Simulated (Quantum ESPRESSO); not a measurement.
# CmAs (Fm-3m) in Quantum ESPRESSO: reference runs

Reference runs on CmAs: the cell as given, and energy against volume gives the equilibrium volume and stiffness.

Everything below comes from runs of Quantum ESPRESSO 7.5. Logs are shortened: lines on timing, memory, paths and dates and some standing lists are left out, and cuts for length are marked.

## 1. Starting point

Symmetry: Fm-3m, No. 225, cubic system. Conventional cell: a = 5.901 Å, b = 5.901 Å, c = 5.901 Å, α = 90.00°, β = 90.00°, γ = 90.00°. Around Cm (site symmetry m-3m) lie 6 As at 2.95 Å. Around As (site symmetry m-3m) lie 6 Cm at 2.95 Å.

## 2. Single point, PBE, collinear spin, ferromagnetic start

File pw.in:

```
&CONTROL
  calculation = 'scf'
  prefix = 'pwscf'
  outdir = './tmp'
  pseudo_dir = './pseudo'
  tprnfor = .true.
  tstress = .true.
  disk_io = 'low'
/
&SYSTEM
  ibrav = 0
  nat = 2
  ntyp = 2
  ecutwfc = 118
  nbnd = 33
  occupations = 'smearing'
  smearing = 'fd'
  degauss = 0.00367493
  nspin = 2
  starting_magnetization(1) = 0.25
  starting_magnetization(2) = 0
/
&ELECTRONS
  conv_thr = 4d-10
  electron_maxstep = 120
  mixing_beta = 0.3
/
ATOMIC_SPECIES
Cm   247.0703 Cm.upf
As    74.9216 As.upf
CELL_PARAMETERS angstrom
   0.0000000000    2.9505000000    2.9505000000
   2.9505000000    0.0000000000    2.9505000000
   2.9505000000    2.9505000000    0.0000000000
ATOMIC_POSITIONS crystal
Cm     0.5000000000    0.5000000000    0.5000000000
As     0.0000000000    0.0000000000    0.0000000000
K_POINTS automatic
8 8 8 0 0 0
```

File pp_density.in:

```
&INPUTPP
  prefix = 'pwscf'
  outdir = './tmp'
  filplot = 'density.dat'
  plot_num = 0
/
&PLOT
  nfile = 1
  filepp(1) = 'density.dat'
  iflag = 3
  output_format = 6
  fileout = 'density.cube'
/
```

File pp_potential.in:

```
&INPUTPP
  prefix = 'pwscf'
  outdir = './tmp'
  filplot = 'potential.dat'
  plot_num = 11
/
&PLOT
  nfile = 1
  filepp(1) = 'potential.dat'
  iflag = 3
  output_format = 6
  fileout = 'potential.cube'
/
```

File pp_spin.in:

```
&INPUTPP
  prefix = 'pwscf'
  outdir = './tmp'
  filplot = 'spin.dat'
  plot_num = 6
/
&PLOT
  nfile = 1
  filepp(1) = 'spin.dat'
  iflag = 3
  output_format = 6
  fileout = 'spin.cube'
/
```

File pp_elf.in:

```
&INPUTPP
  prefix = 'pwscf'
  outdir = './tmp'
  filplot = 'elf.dat'
  plot_num = 8
/
&PLOT
  nfile = 1
  filepp(1) = 'elf.dat'
  iflag = 3
  output_format = 6
  fileout = 'elf.cube'
/
```

Potentials or basis: unnamed-code NC SR PBE actinides with PseudoDojo.

Launch:

```sh
> OMP_NUM_THREADS=2 pw.x -in pw.in > pw.out
> OMP_NUM_THREADS=2 pp.x -in pp_density.in > pp_density.out
> OMP_NUM_THREADS=2 pp.x -in pp_potential.in > pp_potential.out
> OMP_NUM_THREADS=2 pp.x -in pp_spin.in > pp_spin.out
> OMP_NUM_THREADS=2 pp.x -in pp_elf.in > pp_elf.out
```

pw.out:

```text
[... set-up lines left out ...]
     Self-consistent Calculation

     iteration #  1     ecut=   118.00 Ry     beta= 0.30
     Davidson diagonalization with overlap
     ethr =  1.00E-02,  avg # of iterations =  4.1

     Threshold (ethr) on eigenvalues was too large:
     Diagonalizing with lowered threshold

     Davidson diagonalization with overlap
     ethr =  2.14E-04,  avg # of iterations =  2.3

     total energy              =    -871.99127302 Ry
     estimated scf accuracy    <       0.09185581 Ry

     total magnetization       =     7.00 Bohr mag/cell
     absolute magnetization    =     7.12 Bohr mag/cell

     iteration #  2     ecut=   118.00 Ry     beta= 0.30
     Davidson diagonalization with overlap
     ethr =  2.14E-04,  avg # of iterations =  1.6
[... 84 lines left out ...]
     total magnetization       =     6.97 Bohr mag/cell
     absolute magnetization    =     7.15 Bohr mag/cell

     iteration # 11     ecut=   118.00 Ry     beta= 0.30
     Davidson diagonalization with overlap
     ethr =  1.01E-12,  avg # of iterations =  2.3

     Magnetic moment per site  (integrated on atomic sphere of radius R)
     atom   1 (R=0.292)  charge= 25.0493  magn=  6.7069
     atom   2 (R=0.292)  charge= 14.0081  magn= -0.0838

     End of self-consistent calculation

 ------ SPIN UP ------------

          k = 0.0000 0.0000 0.0000 (  7583 PWs)   bands (ev):

  -101.4483-101.4483-101.4473-101.4473-101.4473 -36.9304 -19.7031 -19.7031
   -19.6855 -19.6855 -19.6855  -6.6485  -6.6485  -6.6485   3.7376  11.6701
    11.6701  11.6701  11.9911  12.2002  12.2002  12.2002  15.9975  15.9975
    15.9975  16.0168  16.0168  16.0168  17.0284  17.0284  17.4437  22.7202
    30.3027

          k = 0.0884 0.0884-0.0884 (  7541 PWs)   bands (ev):
[... 145 lines left out ...]
  -101.4483-101.4483-101.4473-101.4473-101.4473 -36.9232 -19.7033 -19.7025
   -19.6854 -19.6846 -19.6845  -6.8653  -6.8275  -6.7234   5.0009  11.5085
    11.8572  12.0476  12.0487  12.1099  12.1219  12.1682  12.4988  12.6658
    13.7258  16.0301  19.2043  19.3065  19.6412  20.5575  21.4890  24.2911
    25.5071

          k =-0.7071 0.0000 0.0000 (  7488 PWs)   bands (ev):

  -101.4483-101.4483-101.4473-101.4473-101.4473 -36.9231 -19.7026 -19.7022
   -19.6858 -19.6843 -19.6843  -6.9097  -6.7535  -6.7535   4.6938  11.7794
    11.7794  12.0438  12.0784  12.1020  12.1020  12.1775  12.6256  14.0041
    14.8951  14.8951  17.8802  18.3295  19.9129  19.9129  20.8405  25.0386
    28.1589

          k = 0.3536 0.1768 0.0000 (  7501 PWs)   bands (ev):

  -101.4483-101.4483-101.4473-101.4473-101.4473 -36.9262 -19.7038 -19.7031
   -19.6855 -19.6849 -19.6849  -6.8366  -6.7201  -6.6752   4.7307  11.1412
    11.7973  11.8288  12.0665  12.0702  12.1080  12.1558  12.4935  13.6843
    13.7672  16.2839  18.0524  18.5898  18.7848  20.5894  22.7101  24.3405
    25.0649
[... 35 lines left out ...]
  -101.4483-101.4483-101.4473-101.4473-101.4473 -36.9236 -19.7037 -19.7027
   -19.6851 -19.6851 -19.6845  -6.8694  -6.8127  -6.7143   5.1276  11.1794
    11.9455  11.9582  12.0700  12.0983  12.1216  12.1509  12.2283  12.8945
    13.1622  17.6260  17.8111  19.0071  19.6534  21.1356  23.1556  24.5267
    24.5639

          k =-0.7071 0.1768-0.0000 (  7498 PWs)   bands (ev):

  -101.4483-101.4483-101.4473-101.4473-101.4473 -36.9231 -19.7030 -19.7023
   -19.6856 -19.6845 -19.6843  -6.8870  -6.7765  -6.7585   4.8552  11.6752
    11.8252  12.0355  12.0741  12.0961  12.1204  12.1773  12.6374  13.3664
    13.6054  15.9997  18.1674  19.3588  19.8897  19.9203  21.2320  24.6812
    26.6796

          k =-0.7071 0.3536 0.0000 (  7520 PWs)   bands (ev):

  -101.4483-101.4483-101.4473-101.4473-101.4473 -36.9231 -19.7035 -19.7023
   -19.6851 -19.6851 -19.6843  -6.8319  -6.8319  -6.7635   5.0319  11.4867
    11.9426  11.9426  12.0822  12.0822  12.1557  12.1771  12.8346  12.8346
    12.8668  17.7714  17.7714  18.2668  19.9279  20.1601  24.5550  24.6044
    25.2148

 ------ SPIN DOWN ----------

          k = 0.0000 0.0000 0.0000 (  7583 PWs)   bands (ev):

   -97.3592 -97.3592 -97.3592 -97.3464 -97.3464 -33.0204 -19.7246 -19.7246
   -19.7071 -19.7071 -19.7071  -3.6776  -3.6776  -3.6776   3.8076  14.1232
    14.1232  14.1232  15.6945  16.1698  16.1698  16.1698  16.9282  16.9282
    16.9282  17.5669  17.5669  17.5669  17.9869  18.0260  18.0260  23.4876
    31.8950

          k = 0.0884 0.0884-0.0884 (  7541 PWs)   bands (ev):
[... 145 lines left out ...]
   -97.3592 -97.3592 -97.3592 -97.3464 -97.3464 -33.0103 -19.7247 -19.7239
   -19.7071 -19.7062 -19.7061  -3.9876  -3.9482  -3.7825   5.0404  12.2830
    13.0579  13.4360  15.4925  15.8770  15.8771  15.9924  16.0044  16.0966
    16.3537  17.3360  20.2886  20.6138  20.8322  21.6754  22.4479  25.0564
    26.5265

          k =-0.7071 0.0000 0.0000 (  7488 PWs)   bands (ev):

   -97.3592 -97.3592 -97.3592 -97.3464 -97.3464 -33.0102 -19.7241 -19.7235
   -19.7074 -19.7060 -19.7060  -4.0509  -3.8265  -3.8265   4.6807  13.0444
    13.9413  13.9413  14.7703  15.8955  15.9294  15.9926  15.9926  16.0933
    16.8971  16.8971  18.7024  19.4661  21.4515  21.4515  22.0811  25.5077
    28.8446

          k = 0.3536 0.1768 0.0000 (  7501 PWs)   bands (ev):

   -97.3592 -97.3592 -97.3592 -97.3464 -97.3464 -33.0144 -19.7251 -19.7245
   -19.7071 -19.7066 -19.7066  -3.9721  -3.7797  -3.7138   4.8509  11.7346
    13.3357  13.6281  15.5147  15.8834  15.9244  16.0593  16.0734  16.1827
    16.3690  17.5216  19.0695  19.7807  19.8547  21.4304  23.4040  25.3485
    26.0816
[... 35 lines left out ...]
   -97.3592 -97.3592 -97.3592 -97.3464 -97.3464 -33.0108 -19.7250 -19.7241
   -19.7067 -19.7067 -19.7061  -4.0132  -3.9123  -3.7717   5.2012  11.6945
    13.1174  13.1690  15.7285  15.7432  15.9113  15.9748  16.0433  16.1046
    16.2298  18.7346  18.9084  20.0551  20.9677  22.2452  24.0499  25.3966
    25.5593

          k =-0.7071 0.1768-0.0000 (  7498 PWs)   bands (ev):

   -97.3592 -97.3592 -97.3592 -97.3464 -97.3464 -33.0101 -19.7244 -19.7236
   -19.7072 -19.7062 -19.7060  -4.0185  -3.8598  -3.8414   4.8683  13.0484
    13.0629  13.5025  15.3117  15.8642  15.9268  15.9811  16.0076  16.0925
    16.4361  17.3512  19.1130  20.6405  21.0077  21.4644  22.2903  25.3466
    27.6143

          k =-0.7071 0.3536 0.0000 (  7520 PWs)   bands (ev):

   -97.3592 -97.3592 -97.3592 -97.3464 -97.3464 -33.0101 -19.7248 -19.7237
   -19.7067 -19.7067 -19.7060  -3.9396  -3.9396  -3.8562   5.0738  12.3159
    13.1484  13.1484  15.7162  15.7162  15.9529  15.9529  16.0452  16.0918
    16.2570  18.8223  18.8223  19.2501  21.3878  21.4775  25.3287  25.5849
    26.1396

     the Fermi energy is    14.9392 ev

!    total energy              =    -872.00735902 Ry
     estimated scf accuracy    <          4.0E-11 Ry
     smearing contrib. (-TS)   =      -0.00020844 Ry
     internal energy E=F+TS    =    -872.00715059 Ry

     The total energy is F=E-TS. E is the sum of the following terms:
     one-electron contribution =    -489.07631706 Ry
     hartree contribution      =     252.53578751 Ry
     xc contribution           =    -138.52774886 Ry
     ewald contribution        =    -496.93887218 Ry

     total magnetization       =     6.97 Bohr mag/cell
     absolute magnetization    =     7.15 Bohr mag/cell

     convergence has been achieved in  11 iterations

     Forces acting on atoms (cartesian axes, Ry/au):

     atom    1 type  1   force =     0.00000000    0.00000000    0.00000000
     atom    2 type  2   force =     0.00000000    0.00000000    0.00000000

     Total force =     0.000000     Total SCF correction =     0.000000

     Computing stress (Cartesian axis) and pressure

          total   stress  (Ry/bohr**3)                   (kbar)     P=       11.12
   0.00007560  -0.00000000  -0.00000000           11.12       -0.00       -0.00
  -0.00000000   0.00007560  -0.00000000           -0.00       11.12       -0.00
  -0.00000000  -0.00000000   0.00007560           -0.00       -0.00       11.12

=------------------------------------------------------------------------------=
   JOB DONE.
=------------------------------------------------------------------------------=
```

pp_density.out:

```text
This program is part of the open-source Quantum ESPRESSO suite
     for quantum simulation of materials; please cite
         "P. Giannozzi et al., J. Phys.:Condens. Matter 21 395502 (2009);
         "P. Giannozzi et al., J. Phys.:Condens. Matter 29 465901 (2017);
         "P. Giannozzi et al., J. Chem. Phys. 152 154105 (2020);
     in publications or presentations arising from this work. More details at

     IMPORTANT: XC functional enforced from input :
     Exchange-correlation= PBE
                           (   1   4   3   4   0   0   0)
     Any further DFT definition will be discarded
     Please, verify this is what you really want

     G-vector sticks info
     --------------------
     sticks:   dense  smooth     PW     G-vecs:    dense   smooth      PW
     Sum        2029    2029    583                60039    60039    9185

     Using Slab Decomposition

     Calling punch_plot, plot_num =   0
     Writing data to file  density.dat
     Reading data from file  density.dat

     Writing data to be plotted to file density.cube
     Plot Type: 3D                     Output format: Gaussian cube

=------------------------------------------------------------------------------=
   JOB DONE.
=------------------------------------------------------------------------------=
```

Run time: 5 min. Hardware: 2 threads of Intel Xeon Platinum 8488C (Sapphire Rapids), shared host; peak memory 0.36 GiB.

Results:

| Property | Result |
| --- | --- |
| Free energy | -11864.2645 eV |
| Pressure | 1.1 GPa |
| Band gap on the k mesh | none (metal or under the smearing width) |
| Net moment | 6.97 μB per cell |
| Absolute moment | 7.15 μB per cell |
| Site moments | Cm +6.71; As -0.08 μB |
| Valence electrons inside the program's atomic spheres | Cm 25.05; As 14.01 |

Levels at points of the mesh, in eV from the Fermi level:
Spin up:
| k point | band 23 | band 24 | band 25 | band 26 | band 27 | band 28 |
| --- | --- | --- | --- | --- | --- | --- |
| (0.00, 0.00, 0.00) | 1.06 | 1.06 | 1.06 | 1.08 | 1.08 | 1.08 |
| (0.00, 0.00, -0.50) | -2.72 | -2.37 | -2.37 | 3.91 | 3.91 | 3.97 |
| (0.00, -0.50, -0.50) | -2.31 | -0.94 | -0.04 | -0.04 | 2.94 | 3.39 |
Spin down:
| k point | band 15 | band 16 | band 17 | band 18 | band 19 | band 20 | band 21 | band 22 |
| --- | --- | --- | --- | --- | --- | --- | --- | --- |
| (0.00, 0.00, 0.00) | -11.13 | -0.82 | -0.82 | -0.82 | 0.76 | 1.23 | 1.23 | 1.23 |
| (0.00, 0.00, -0.50) | -9.30 | -4.47 | -2.08 | -2.08 | 0.73 | 0.87 | 0.87 | 1.09 |
| (0.00, -0.50, -0.50) | -10.26 | -1.89 | -1.00 | -1.00 | -0.17 | 0.96 | 0.99 | 1.05 |

Caveat: the magnetic or orbital state may not be the lowest; spin-orbit coupling is left out, which moves the levels of the heavy elements. The state reached can hang on the start; a lower one may exist.

## 3. Single point, PBE, collinear spin, ferromagnetic start, 24.66 Å³/atom

pw.in, as its differences from that of step 2:

```diff
@@ -7,3 +7,3 @@
   tstress = .true.
-  disk_io = 'low'
+  disk_io = 'nowf'
 /
@@ -31,5 +31,5 @@
 CELL_PARAMETERS angstrom
-   0.0000000000    2.9505000000    2.9505000000
-   2.9505000000    0.0000000000    2.9505000000
-   2.9505000000    2.9505000000    0.0000000000
+   0.0000000000    2.9106234901    2.9106234901
+   2.9106234901    0.0000000000    2.9106234901
+   2.9106234901    2.9106234901    0.0000000000
 ATOMIC_POSITIONS crystal
```

Potentials or basis: unnamed-code NC SR PBE actinides with PseudoDojo.

Launch:

```sh
> OMP_NUM_THREADS=2 pw.x -in pw.in > pw.out
```

Run time: 4.6 min. Hardware: 2 threads of Intel Xeon Platinum 8488C (Sapphire Rapids), shared host; peak memory 0.33 GiB.

It converged, with:

```yaml
Free_energy: -11864.2307 eV
Pressure: 4.2 GPa
Band_gap_on_the_k_mesh: none (metal or under the smearing width)
Net_moment: 6.95 μB per cell
Absolute_moment: 7.14 μB per cell
Site_moments: Cm +6.67; As -0.09 μB
Valence_electrons_inside_the_program's_atomic_spheres: Cm 24.98; As 13.95
```

Caveat: the magnetic or orbital state may not be the lowest; spin-orbit coupling is left out, which moves the levels of the heavy elements.

## 4. Single point, PBE, collinear spin, ferromagnetic start, 25.17 Å³/atom

pw.in, as its differences from that of step 3:

```diff
@@ -31,5 +31,5 @@
 CELL_PARAMETERS angstrom
-   0.0000000000    2.9106234901    2.9106234901
-   2.9106234901    0.0000000000    2.9106234901
-   2.9106234901    2.9106234901    0.0000000000
+   0.0000000000    2.9306973899    2.9306973899
+   2.9306973899    0.0000000000    2.9306973899
+   2.9306973899    2.9306973899    0.0000000000
 ATOMIC_POSITIONS crystal
```

Launch:

```sh
> OMP_NUM_THREADS=2 pw.x -in pw.in > pw.out
```

Run time: 4.5 min. Hardware: 2 threads of Intel Xeon Platinum 8488C (Sapphire Rapids), shared host; peak memory 0.36 GiB.

Results (log left out):

| Property | Result |
| --- | --- |
| Free energy | -11864.2526 eV |
| Pressure | 2.6 GPa |
| Band gap on the k mesh | none (metal or under the smearing width) |
| Net moment | 6.96 μB per cell |
| Absolute moment | 7.14 μB per cell |
| Site moments | Cm +6.69; As -0.09 μB |
| Valence electrons inside the program's atomic spheres | Cm 25.02; As 13.98 |

Caveat: the magnetic or orbital state may not be the lowest; spin-orbit coupling is left out, which moves the levels of the heavy elements.

## 5. Single point, PBE, collinear spin, ferromagnetic start, 25.69 Å³/atom

pw.in, as its differences from that of step 4:

```diff
@@ -31,5 +31,5 @@
 CELL_PARAMETERS angstrom
-   0.0000000000    2.9306973899    2.9306973899
-   2.9306973899    0.0000000000    2.9306973899
-   2.9306973899    2.9306973899    0.0000000000
+   0.0000000000    2.9505000000    2.9505000000
+   2.9505000000    0.0000000000    2.9505000000
+   2.9505000000    2.9505000000    0.0000000000
 ATOMIC_POSITIONS crystal
```

Launch:

```sh
> OMP_NUM_THREADS=2 pw.x -in pw.in > pw.out
```

It took 4.5 min on 2 threads of Intel Xeon Platinum 8488C (Sapphire Rapids), shared host; peak memory 0.36 GiB.

It converged, with:

```yaml
Free_energy: -11864.2645 eV
Pressure: 1.1 GPa
Band_gap_on_the_k_mesh: none (metal or under the smearing width)
Net_moment: 6.97 μB per cell
Absolute_moment: 7.15 μB per cell
Site_moments: Cm +6.71; As -0.08 μB
Valence_electrons_inside_the_program's_atomic_spheres: Cm 25.05; As 14.01
```

Caveat: the magnetic or orbital state may not be the lowest; spin-orbit coupling is left out, which moves the levels of the heavy elements.

## 6. Single point, PBE, collinear spin, ferromagnetic start, 26.20 Å³/atom

pw.in, as its differences from that of step 5:

```diff
@@ -31,5 +31,5 @@
 CELL_PARAMETERS angstrom
-   0.0000000000    2.9505000000    2.9505000000
-   2.9505000000    0.0000000000    2.9505000000
-   2.9505000000    2.9505000000    0.0000000000
+   0.0000000000    2.9700403046    2.9700403046
+   2.9700403046    0.0000000000    2.9700403046
+   2.9700403046    2.9700403046    0.0000000000
 ATOMIC_POSITIONS crystal
```

Potentials or basis: unnamed-code NC SR PBE actinides with PseudoDojo.

Launch:

```sh
> OMP_NUM_THREADS=2 pw.x -in pw.in > pw.out
```

It took 4.9 min on 2 threads of Intel Xeon Platinum 8488C (Sapphire Rapids), shared host; peak memory 0.37 GiB.

It converged, with:

```
Free energy                                           : -11864.2673 eV
Pressure                                              : -0.2 GPa
Band gap on the k mesh                                : none (metal or under the smearing width)
Net moment                                            : 6.98 μB per cell
Absolute moment                                       : 7.15 μB per cell
Site moments                                          : Cm +6.72; As -0.08 μB
Valence electrons inside the program's atomic spheres : Cm 25.08; As 14.04
```

Caveat: the magnetic or orbital state may not be the lowest; spin-orbit coupling is left out, which moves the levels of the heavy elements.

(Continued in part 2 of 2.)
